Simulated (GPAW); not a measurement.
# Hf (P6_3/mmc) in GPAW: notebook

One crystal, Hf, is run at these levels: PBEint, vdW-DF2, TASK, PBE+U, SCAN; tasks: band structure, equation of state.

All numbers are computed with GPAW 26.7.0; they aren't measurements. Logs are shortened: lines on timing, memory, paths and dates and some standing lists are left out, and cuts for length are marked. The log counts tension as positive stress, the text compression.

### Step 1. The crystal as given

Symmetry: P6_3/mmc, No. 194, hexagonal system. The conventional cell has a = 3.197 Å, b = 3.197 Å, c = 5.058 Å, α = 90.00°, β = 90.00°, γ = 120.00°. Hf (site symmetry -6m2) has 12 Hf at 3.13 to 3.20 Å as nearest neighbours.

### Step 2. Band structure, PBEint, spin-orbit coupling, no magnetisation

run.py reads:

```python
import numpy as np
from ase.dft.bandgap import bandgap
from ase.io import read, write
from ase.units import GPa
from gpaw import GPAW, PW, setup_paths
from gpaw.spinorbit import soc_eigenstates

setup_paths.insert(0, '.')

atoms = read('POSCAR')

calc = GPAW(mode=PW(600),
            xc='GGA_X_PBEINT+GGA_C_PBEINT',
            kpts={'size': (7, 7, 4), 'gamma': True},
            occupations={'name': 'fermi-dirac', 'width': 0.05},
            nbands=24,
            convergence={'density': 1e-05, 'energy': 1e-05},
            maxiter=150,
            txt='gpaw.txt')
atoms.calc = calc
energy = atoms.get_potential_energy()
forces = atoms.get_forces()
stress = atoms.get_stress()
calc.write('gs.gpw')
write('result.traj', atoms)
print(f'Energy: {energy:.6f} eV')
print('Forces (eV/A):')
print(forces.round(4))
print('Stress (GPa):', (stress / GPa).round(3))
print('Fermi level:', round(calc.get_fermi_level(), 4), 'eV')
print(f'Gap: {bandgap(calc)[0]:.4f} eV, direct: {bandgap(calc, direct=True)[0]:.4f} eV')

path = atoms.cell.bandpath('GMKGALHA,LM,KH', npoints=100, eps=1e-4)
bs_calc = calc.fixed_density(kpts=path, symmetry='off', nbands=36,
                             convergence={'bands': 'CBM+6.0', 'eigenstates': 1e-6}, txt='bands.txt')
bs = bs_calc.band_structure()
bs.write('bs.json')
print(f'Gap on the path: {bandgap(bs_calc)[0]:.4f} eV')

soc = soc_eigenstates(bs_calc, theta=0, phi=0)
np.savetxt('soc_bands.dat', soc.eigenvalues(), fmt='%.4f')
mesh = soc_eigenstates('gs.gpw', theta=0, phi=0)
np.savetxt('soc_mesh.dat', mesh.eigenvalues(), fmt='%.4f')
print('Fermi level with spin-orbit coupling:', round(mesh.fermi_level, 4), 'eV')
```

POSCAR reads:

```
Hf
1.0
    3.1967000000      0.0000000000      0.0000000000
   -1.5983500000      2.7684234083      0.0000000000
    0.0000000000      0.0000000000      5.0578000000
Hf
2
Direct
    0.6666666667      0.3333333333      0.7500000000
    0.3333333333      0.6666666667      0.2500000000
```

Potentials or basis: PAW data sets generated in the run's folder for this functional, pw.

The run is started by

```console
> gpaw-setup -f GGA_X_PBEINT+GGA_C_PBEINT Hf
> OMP_NUM_THREADS=1 python run.py
```

gpaw.txt:

```text
__  _  _
 | _ |_)|_||  |
 |__||  | ||/\| - 26.7.0

Input parameters:
  mode=PW(ecut=600.0),
  convergence={'density': 1e-05, 'energy': 1e-05},
  kpts=MonkhorstPack(size=(7, 7, 4), gamma=True),
  maxiter=150,
  nbands=24,
  occupations=Occupations(name='fermi-dirac', width=0.05),
  xc=XC(name='GGA_X_PBEINT+GGA_C_PBEINT')

Diagonalizing LCAO Hamiltonian
Converting LCAO to pw mode

           Hf

        Hf

Atoms  # Å, Bohr magnetons
|   | symbol |         x |        y |        z |    initial magnetic moments |
|---|--------|-----------|----------|----------|-----------------------------|
| 0 |     Hf |  1.598350 | 0.922808 | 3.793350 | ( 0.0000,  0.0000,  0.0000) |
| 1 |     Hf | -0.000000 | 1.845616 | 1.264450 | ( 0.0000,  0.0000,  0.0000) |

Unit cell  # Å
| periodic |         x |        y |        z |  lengths |     angles |
|----------|-----------|----------|----------|----------|------------|
|      yes |  3.196700 | 0.000000 | 0.000000 | 3.196700 |  90.000000 |
|      yes | -1.598350 | 2.768423 | 0.000000 | 3.196700 |  90.000000 |
|      yes |  0.000000 | 0.000000 | 5.057800 | 5.057800 | 120.000000 |

Number of symmetries: 12
Symmetry operations  # r_c * U_cc + t_c -> r_c
|    | kind |            matrix            |
|----|------|------------------------------|
|  0 |  σ   |  1, 1, 0,  0,-1, 0,  0, 0, 1 |
|  1 |  S6  |  1, 1, 0, -1, 0, 0,  0, 0,-1 |
|  2 |  E   |  1, 0, 0,  0, 1, 0,  0, 0, 1 |
|  3 |  C2  |  1, 0, 0, -1,-1, 0,  0, 0,-1 |
|  4 |  C2  |  0, 1, 0,  1, 0, 0,  0, 0,-1 |
|  5 |  C3  |  0, 1, 0, -1,-1, 0,  0, 0, 1 |
|  6 |  S6  |  0,-1, 0,  1, 1, 0,  0, 0,-1 |
|  7 |  σ   |  0,-1, 0, -1, 0, 0,  0, 0, 1 |
|  8 |  σ   | -1, 0, 0,  1, 1, 0,  0, 0, 1 |
|  9 |  i   | -1, 0, 0,  0,-1, 0,  0, 0,-1 |
| 10 |  C3  | -1,-1, 0,  1, 0, 0,  0, 0, 1 |
| 11 |  C2  | -1,-1, 0,  0, 1, 0,  0, 0,-1 |

BZ-sampling:
  Number of BZ points: 196
  Number of IBZ points: 28

  Monkhorst-Pack size: [7, 7, 4]
  Monkhorst-Pack shift: [0.0, 0.0, 0.125]

K-points  # in reciprocal-cell coordinates
|     |                                coordinates |     weight |
|-----|--------------------------------------------|------------|
|   0 | (  0.00000000,   0.00000000,   0.00000000) | 0.00510204 |
|   1 | (  0.00000000,   0.00000000,   0.25000000) | 0.01020408 |
|   2 | (  0.00000000,   0.00000000,   0.50000000) | 0.00510204 |
|   3 | (  0.14285714,   0.00000000,  -0.25000000) | 0.03061224 |
|   4 | (  0.14285714,   0.00000000,   0.00000000) | 0.03061224 |
|   5 | (  0.14285714,   0.00000000,   0.25000000) | 0.03061224 |
|   6 | (  0.14285714,   0.00000000,   0.50000000) | 0.03061224 |
|   7 | (  0.28571429,  -0.14285714,   0.00000000) | 0.03061224 |
|   8 | (  0.28571429,  -0.14285714,   0.25000000) | 0.06122449 |
|   9 | (  0.28571429,  -0.14285714,   0.50000000) | 0.03061224 |
| ... |                                            |            |
|  27 | (  0.42857143,   0.42857143,   0.50000000) | 0.03061224 |

Plane wave coefficients: 1518
Cutoff: 600.0 eV

Spin-components: 1 (collinear spins)
Bands:           24
Projectors:      12
Spin-degeneracy: 2
Datatype:        complex128

Parallelization:
  kpt:    1
  domain: 1
  band:   1

Density:
  Valence electrons: 24.0
  Components: 1
  Grid points: [20 20 30]
  Charge: 0.0  # |e|

Potential:
  Grid points: [20 20 30]

species:
  Hf:
    name:    Hafnium
    Z:       72.0
    valence: 12
    core:    60
    charge:  0.0  # [|e|]
    compensation charges:
      type: gauss
      rc: 0.41  # [Å]
      lmax: 2
    cutoffs:
      filter: 2.36  # [Å]
      core: 4.02  # [Å]
    projectors
    | kind |    occ | energy [eV] | rcut [Å] |
    |------|--------|-------------|----------|
    |   5s |  2.000 |     -66.831 |    1.397 |
    |   6s |  2.000 |      -5.063 |    1.397 |
    |   5p |  6.000 |     -35.591 |    1.307 |
    |   6p |  0.000 |      -1.357 |    1.307 |
    |   5d |  2.000 |      -2.670 |    1.334 |
    |    d |        |      24.541 |    1.334 |

    Using partial waves for Hf as LCAO basis

Reference energy: -819531.307592  # eV

eigensolver:
  PPCG
  Converge bands: occupied
  niter=2

density mixing:
  MSR1-Mixer
  Pratt-step length: 0.05
  Maximum mixing coefficient: 0.75
  Old densities: 10
  SVD Regularization: 0.005
  Good broyden scale: 1.0
  Trust region scale: 1.0
  Backstep threshold: 4.0
  History deletion threshold: 6.0
  Fourier metric: weight=20.0, sigma=0.015

occupation numbers:
  Fermi-Dirac:
    width: 0.0500  # eV

poisson solver:
  ecut: 4800.0  # eV

xc functional:
  name: GGA_X_PBEINT+GGA_C_PBEINT with 2 nearest neighbor stencil

convergence criteria:
[... 6 lines left out ...]
|iter     | |      energy | eigst |  dens |
|---------|-|-------------|-------|-------|
|iter:   1| |  -16.109464 | -0.17 |       |
|iter:   2| |  -16.068245 | -2.77 | -1.25 |
|iter:   3| |  -15.840340 | -1.61 | -1.28 |
|iter:   4| |  -15.845319 | -2.98 | -1.91 |
|iter:   5| |  -15.846896 | -4.30 | -2.37 |
|iter:   6| |  -15.846918 | -5.97 | -3.48 |
|iter:   7| |  -15.846921c| -7.49c| -4.05 |
|iter:   8| |  -15.846920c| -7.61c| -4.84 |
|iter:   9| |  -15.846920c| -8.47c| -5.97c|

Converged in 9 steps
Energy contributions relative to reference atoms: (reference = -819531.307592)

Energy contributions:
  Kinetic:          11.666935
  Coulomb:         -11.364774
  Zero:             -1.006314
  External:          0.000000
  Xc:              -15.136700
  Entropy:          -0.012135
  Spinorbit:         0.000000
  ----------------------------
  Free energy:     -15.852988
  Extrapolated:    -15.846920

dipole moment: (-0.000013, -0.000023, -0.000042)  # |e|*Ang

Fermi level: 9.934
Eigenvalues  # (at kpt = [0.000, 0.000, 0.000])
| band index |      eig [eV] | occ [0-2] |
|------------|---------------|-----------|
|          0 |       -51.887 |     2.000 |
|        ... |               |           |
|          2 |       -21.195 |     2.000 |
|          3 |       -20.471 |     2.000 |
|          4 |       -20.471 |     2.000 |
|          5 |       -20.344 |     2.000 |
|          6 |       -20.344 |     2.000 |
|          7 |       -20.333 |     2.000 |
[... 8 lines left out ...]
|         16 |        12.521 |     0.000 |
|         17 |        12.521 |     0.000 |
|        ... |               |           |
|         23 |        27.510 |     0.000 |

No gap
No difference between direct/indirect transitions

Forces  # eV/Ang
|        x |       y |        z |
|----------|---------|----------|
| -0.00000 | 0.00000 | -0.00000 |  # Hf   0
|  0.00000 | 0.00000 |  0.00000 |  # Hf   1

Stress tensor  # eV/Ang^3
|         x |        y |        z |
|-----------|----------|----------|
|  0.012276 | 0.000000 | 0.000000 |
| -0.000000 | 0.012276 | 0.000000 |
|  0.000000 | 0.000000 | 0.004406 |

# Writing to gs.gpw (mode='')
```

It took 57 s on 1 thread of Arm Neoverse V1, shared host; peak memory 0.33 GiB.

Results:

```
Free energy             : -15.8530 eV
Pressure                : -1.5 GPa
Band gap along the path : none (metal or under the smearing width)
```

Stress tensor (GPa, compression positive):
```
-1.97  0.00  0.00
 0.00 -1.97  0.00
 0.00  0.00 -0.71
```

Levels at the corners of the path, in eV from the Fermi level:
```tsv
point	band 22	band 23	band 24	band 25	band 26	band 27
Γ	0.61	0.91	0.91	1.31	1.31	1.33
M	-2.30	-0.81	-0.81	0.66	0.66	0.78
K	-1.62	-1.52	-1.52	0.25	0.25	0.35
Γ	0.61	0.91	0.91	1.31	1.31	1.33
A	0.08	0.09	0.09	0.84	0.84	0.85
L	-1.04	-1.04	-1.04	1.10	1.10	1.10
H	-1.71	-1.35	-1.35	-0.42	-0.42	-0.05
A	0.08	0.09	0.09	0.84	0.84	0.85
L	-1.04	-1.04	-1.04	1.10	1.10	1.10
M	-2.30	-0.81	-0.81	0.66	0.66	0.78
K	-1.62	-1.52	-1.52	0.25	0.25	0.35
H	-1.71	-1.35	-1.35	-0.42	-0.42	-0.05
```

Caveat: spin-orbit coupling was added after a scalar SCF, so levels and gaps hold it while energy, forces, pressure and moments don't; this program's spin-orbit splittings come out too wide for heavy elements.

### Step 3. Equation of state, vdW-DF2

run.py reads:

```python
from ase.eos import EquationOfState
from ase.io import Trajectory, read
from ase.units import GPa
from gpaw import GPAW, PW

atoms = read('Hf.cif')

traj = Trajectory('eos.traj', 'w')
volumes, energies = [], []
for x in [0.94, 0.96, 0.98, 1.0, 1.02, 1.04, 1.06]:
    a = atoms.copy()
    a.set_cell(atoms.cell * x**(1 / 3), scale_atoms=True)
    calc = GPAW(mode=PW(600),
                xc={'name': 'vdW-DF2', 'backend': 'libvdwxc'},
                kpts={'size': (7, 7, 4), 'gamma': True},
                occupations={'name': 'fermi-dirac', 'width': 0.05},
                nbands=24,
                convergence={'density': 1e-05, 'energy': 1e-05},
                maxiter=150,
                txt=f'eos-{x:.2f}.txt')
    a.calc = calc
    energies.append(a.get_potential_energy(force_consistent=True))
    volumes.append(a.get_volume())
    calc.write(f'eos-{x:.2f}.gpw')
    traj.write(a)
    print(f'{x:.2f} {volumes[-1]:10.4f} A^3 {energies[-1]:14.6f} eV', flush=True)

v0, e0, B = EquationOfState(volumes, energies, eos='birchmurnaghan').fit()
print(f'V0 = {v0:.4f} A^3, E0 = {e0:.6f} eV, B0 = {B / GPa:.2f} GPa')
```

Hf.cif reads:

```cif
data_Hf
_cell_length_a 3.19670000
_cell_length_b 3.19670000
_cell_length_c 5.05780000
_cell_angle_alpha 90.00000000
_cell_angle_beta 90.00000000
_cell_angle_gamma 120.00000000
_space_group_name_H-M_alt 'P1'
_space_group_name_Hall 'P 1'
_space_group_IT_number 1
loop_
_space_group_symop_operation_xyz
'x,y,z'
loop_
_atom_site_label
_atom_site_type_symbol
_atom_site_symmetry_multiplicity
_atom_site_Wyckoff_symbol
_atom_site_fract_x
_atom_site_fract_y
_atom_site_fract_z
_atom_site_occupancy
Hf1 Hf 1 a 0.6666666667 0.3333333333 0.7500000000 1
Hf2 Hf 1 a 0.3333333333 0.6666666667 0.2500000000 1
```

Potentials or basis: GPAW PAW data sets (gpaw-data 1.2.1), pw.

The run is started by

```console
> OMP_NUM_THREADS=1 python run.py
```

Wall time 2.1 min (1 thread of Arm Neoverse V1, shared host); peak memory 0.3 GiB.

The run converged. Its results:

```yaml
Equilibrium_volume: "23.81 Å³/atom (rough: see the caveat)"
Bulk_modulus_at_fixed_shape_and_positions: 107 GPa (rough)
```

Energy against volume, from the lowest point:
| volume (Å³/atom) | energy (meV/atom) |
| --- | --- |
| 21.037 | 128.05 |
| 21.485 | 87.47 |
| 21.933 | 55.51 |
| 22.380 | 31.22 |
| 22.828 | 14.34 |
| 23.276 | 4.11 |
| 23.723 | 0.00 |

Caveat: the minimum lies near or beyond the end of the volumes run; the cell was scaled at fixed shape and fractional positions, which overstates the stiffness of a crystal with free parameters, most of all of layers and chains; the PAW data sets were made with another functional, which shifts forces and pressure a little. Spin-orbit coupling is left out, which matters for the levels of Hf.

### Step 4. Band structure, TASK, spin-orbit coupling, no magnetisation

run.py reads:

```python
import numpy as np
from ase.dft.bandgap import bandgap
from ase.io import read, write
from ase.units import GPa
from gpaw import GPAW, PW
from gpaw.spinorbit import soc_eigenstates

atoms = read('Hf.xyz')

calc = GPAW(mode=PW(600),
            xc='MGGA_X_TASK+LDA_C_PW',
            kpts={'size': (7, 7, 4), 'gamma': True},
            occupations={'name': 'fermi-dirac', 'width': 0.05},
            nbands=24,
            convergence={'density': 1e-05, 'energy': 1e-05},
            maxiter=150,
            txt='gpaw.txt')
atoms.calc = calc
energy = atoms.get_potential_energy()
forces = atoms.get_forces()
stress = atoms.get_stress()
calc.write('gs.gpw')
write('result.traj', atoms)
print(f'Energy: {energy:.6f} eV')
print('Forces (eV/A):')
print(forces.round(4))
print('Stress (GPa):', (stress / GPa).round(3))
print('Fermi level:', round(calc.get_fermi_level(), 4), 'eV')
print(f'Gap: {bandgap(calc)[0]:.4f} eV, direct: {bandgap(calc, direct=True)[0]:.4f} eV')

path = atoms.cell.bandpath('GMKGALHA,LM,KH', npoints=60, eps=1e-4)
bs_calc = calc.fixed_density(kpts=path, symmetry='off', nbands=36,
                             convergence={'bands': 'CBM+6.0', 'eigenstates': 1e-6}, txt='bands.txt')
bs = bs_calc.band_structure()
bs.write('bs.json')
print(f'Gap on the path: {bandgap(bs_calc)[0]:.4f} eV')

soc = soc_eigenstates(bs_calc, theta=54.7, phi=45, ignore_xc_potential=True)
np.savetxt('soc_bands.dat', soc.eigenvalues(), fmt='%.4f')
mesh = soc_eigenstates('gs.gpw', theta=54.7, phi=45, ignore_xc_potential=True)
np.savetxt('soc_mesh.dat', mesh.eigenvalues(), fmt='%.4f')
print('Fermi level with spin-orbit coupling:', round(mesh.fermi_level, 4), 'eV')
```

Hf.xyz reads:

```xyz
2
Lattice="3.1967000000 0.0000000000 0.0000000000 -1.5983500000 2.7684234083 0.0000000000 0.0000000000 0.0000000000 5.0578000000" Properties=species:S:1:pos:R:3 pbc="T T T"
Hf     1.5983500002      0.9228078027      3.7933500000
Hf    -0.0000000002      1.8456156056      1.2644500000
```

Potentials or basis: GPAW PAW data sets (gpaw-data 1.2.1), pw.

The run is started by

```console
> OMP_NUM_THREADS=1 python run.py
```

gpaw.txt:

```text
__  _  _
 | _ |_)|_||  |
 |__||  | ||/\| - 26.7.0

Input parameters:
  mode=PW(ecut=600.0),
  convergence={'density': 1e-05, 'energy': 1e-05},
  kpts=MonkhorstPack(size=(7, 7, 4), gamma=True),
  maxiter=150,
  nbands=24,
  occupations=Occupations(name='fermi-dirac', width=0.05),
  xc=XC(name='MGGA_X_TASK+LDA_C_PW')

Diagonalizing LCAO Hamiltonian
Converting LCAO to pw mode

           Hf

        Hf

Atoms  # Å, Bohr magnetons
|   | symbol |         x |        y |        z |    initial magnetic moments |
|---|--------|-----------|----------|----------|-----------------------------|
| 0 |     Hf |  1.598350 | 0.922808 | 3.793350 | ( 0.0000,  0.0000,  0.0000) |
| 1 |     Hf | -0.000000 | 1.845616 | 1.264450 | ( 0.0000,  0.0000,  0.0000) |

Unit cell  # Å
| periodic |         x |        y |        z |  lengths |     angles |
|----------|-----------|----------|----------|----------|------------|
|      yes |  3.196700 | 0.000000 | 0.000000 | 3.196700 |  90.000000 |
[... 147 lines left out ...]
Energy contributions relative to reference atoms: (reference = -819772.230551)

Energy contributions:
  Kinetic:          64.179930
  Coulomb:         -60.380061
  Zero:             -1.144133
  External:          0.000000
  Xc:               98.265663
  Entropy:          -0.009548
  Spinorbit:         0.000000
  ----------------------------
  Free energy:     100.911850
  Extrapolated:    100.916625

dipole moment: (-0.000013, -0.000023, -0.000042)  # |e|*Ang

Fermi level: 10.038
Eigenvalues  # (at kpt = [0.000, 0.000, 0.000])
| band index |      eig [eV] | occ [0-2] |
|------------|---------------|-----------|
|          0 |       -56.168 |     2.000 |
|        ... |               |           |
|          2 |       -23.937 |     2.000 |
|          3 |       -23.132 |     2.000 |
|          4 |       -23.132 |     2.000 |
|          5 |       -23.000 |     2.000 |
|          6 |       -23.000 |     2.000 |
|          7 |       -22.996 |     2.000 |
[... 8 lines left out ...]
|         16 |        13.184 |     0.000 |
|         17 |        13.184 |     0.000 |
|        ... |               |           |
|         23 |        26.084 |     0.000 |

No gap
No difference between direct/indirect transitions

Forces  # eV/Ang
|        x |        y |        z |
|----------|----------|----------|
| -0.00000 |  0.00000 | -0.00000 |  # Hf   0
|  0.00000 | -0.00000 |  0.00000 |  # Hf   1

Stress tensor  # eV/Ang^3
|         x |         y |         z |
|-----------|-----------|-----------|
| -0.032121 | -0.000000 |  0.000000 |
| -0.000000 | -0.032121 |  0.000000 |
|  0.000000 |  0.000000 | -0.031506 |

# Writing to gs.gpw (mode='')
```

stdout:

```text
Energy: 100.916625 eV
Forces (eV/A):
[[-0.  0. -0.]
 [ 0. -0.  0.]]
Stress (GPa): [-5.146 -5.146 -5.048  0.     0.    -0.   ]
Fermi level: 10.0382 eV
Gap: 0.0000 eV, direct: 0.0000 eV
Gap on the path: 0.0000 eV
Fermi level with spin-orbit coupling: 10.0252 eV
```

bands.txt:

```text
Diagonalizing LCAO Hamiltonian
Converting LCAO to pw mode
convergence criteria:
- Maximum integral of absolute [eigenst]ate change: 1e-06 eV^2 / valence electron
maximum number of iterations: 150

SCF iterations
|iter     | |      energy | eigst |  dens |
|---------|-|-------------|-------|-------|
[... 65 lines left out ...]
         [0.5       , 0.        , 0.125     ],
         [0.5       , 0.        , 0.        ],
         [0.33333333, 0.33333333, 0.        ],
         [0.33333333, 0.33333333, 0.1       ],
         [0.33333333, 0.33333333, 0.2       ],
         [0.33333333, 0.33333333, 0.3       ],
         [0.33333333, 0.33333333, 0.4       ],
         [0.33333333, 0.33333333, 0.5       ]])),
  maxiter=150,
  nbands=36,
  occupations=Occupations(name='fermi-dirac', width=0.05),
  symmetry=Symmetry(point_group=False, time_reversal=False),
  xc=XC(name='MGGA_X_TASK+LDA_C_PW')
```

Wall time 2.3 min (1 thread of Arm Neoverse V1, shared host); peak memory 0.38 GiB.

What came out:

| Quantity | Value |
| --- | --- |
| Free energy | 100.9119 eV |
| Pressure | 5.1 GPa |
| Band gap along the path | none (metal or under the smearing width) |

Levels at the corners of the path, in eV from the Fermi level:
```csv
point,band 21,band 22,band 23,band 24,band 25,band 26,band 27,band 28
Γ,0.27,0.27,1.19,1.19,1.62,1.62,1.68,1.68
M,-2.55,-2.55,-1.20,-1.19,0.90,0.90,1.07,1.07
K,-1.98,-1.98,-1.76,-1.76,0.39,0.39,0.52,0.52
Γ,0.27,0.27,1.19,1.19,1.62,1.62,1.68,1.68
A,0.08,0.08,0.08,0.08,1.15,1.15,1.15,1.15
L,-1.17,-1.17,-1.17,-1.17,1.06,1.06,1.06,1.06
H,-1.76,-1.76,-1.60,-1.60,-0.72,-0.72,-0.35,-0.35
A,0.08,0.08,0.08,0.08,1.15,1.15,1.15,1.15
L,-1.17,-1.17,-1.17,-1.17,1.06,1.06,1.06,1.06
M,-2.55,-2.55,-1.20,-1.19,0.90,0.90,1.07,1.07
K,-1.98,-1.98,-1.76,-1.76,0.39,0.39,0.52,0.52
H,-1.76,-1.76,-1.60,-1.60,-0.72,-0.72,-0.35,-0.35
```

Caveat: spin-orbit coupling was added after a scalar SCF, so levels and gaps hold it while energy, forces, pressure and moments don't; this program's spin-orbit splittings come out too wide for heavy elements; the PAW data sets were made with another functional, which shifts forces and pressure a little.

[end of part 1 of 2]
